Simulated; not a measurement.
The system is ReSe2.

```xyz
12
Lattice="6.6065 0.0000 0.0000 -3.2505 5.8811 0.0000 -1.7332 -1.2021 6.3880" Properties=species:S:1:pos:R:3 pbc="T T T"
Re   -1.4743    3.4930    3.2304
Re    3.0970    1.1860    3.1576
Re    1.4531    3.4964    3.2342
Re    0.1697    1.1826    3.1537
Se   -3.2875    4.8131    1.8595
Se    4.9103   -0.1341    4.5284
Se   -3.3100    2.8169    4.9698
Se    4.9327    1.8621    1.4181
Se   -0.0416    2.8296    4.9647
Se    1.6643    1.8494    1.4232
Se    0.0158    4.8131    1.8595
Se    1.6070   -0.1341    4.5284
```

Base run:

| Quantity | Value |
| --- | --- |
| Program | unnamed code |
| Functional | PBEsol |
| Potentials or basis | built-in PAW |
| Cutoff | 420 eV |
| Density cutoff | 1680 eV |
| k mesh | 5 × 5 × 4 |
| Occupations | fermi-dirac, width 0.05 eV |
| Spin | no spin polarisation |

Its results: band gap on the k mesh 0.70 eV, indirect (least direct gap 0.88 eV); pressure 2.4 GPa; largest force 2.553 eV/Å.

**Question.** The run is repeated on the same cell with these changes: functional from PBEsol to LDA. What comes out?

**Answer.** Band gap on the k mesh 0.69 eV, indirect (least direct gap 0.87 eV); pressure -0.3 GPa; largest force 2.282 eV/Å.

LDA binds more tightly than PBEsol, so the same cell stands under less pressure.

Caveats: spin-orbit coupling is left out, which moves the levels of the heavy elements; the PAW data sets come from PBE, with cores solved anew for the run's functional, which leaves a small shift of forces and pressure; forces of over 1 eV/Å show positions far from the minimum, so gaps and moduli don't describe the material at rest.

Not every run made on this cell is shown here.

Wall times with 12 atoms in the input: PBEsol band structure, 68 s; LDA band structure, 1.7 min. They ran on 4 threads of Intel Xeon at 2.5 GHz (Skylake/Cascade Lake). Launch command: `dft run input.yaml --threads 4 --pin off --max-ram 11264MiB --backend cpu --events-out ev --progress --plain --runs-dir out`. This isn't a like-for-like benchmark. The hosts were shared, so the times are rough. The program was a development build.
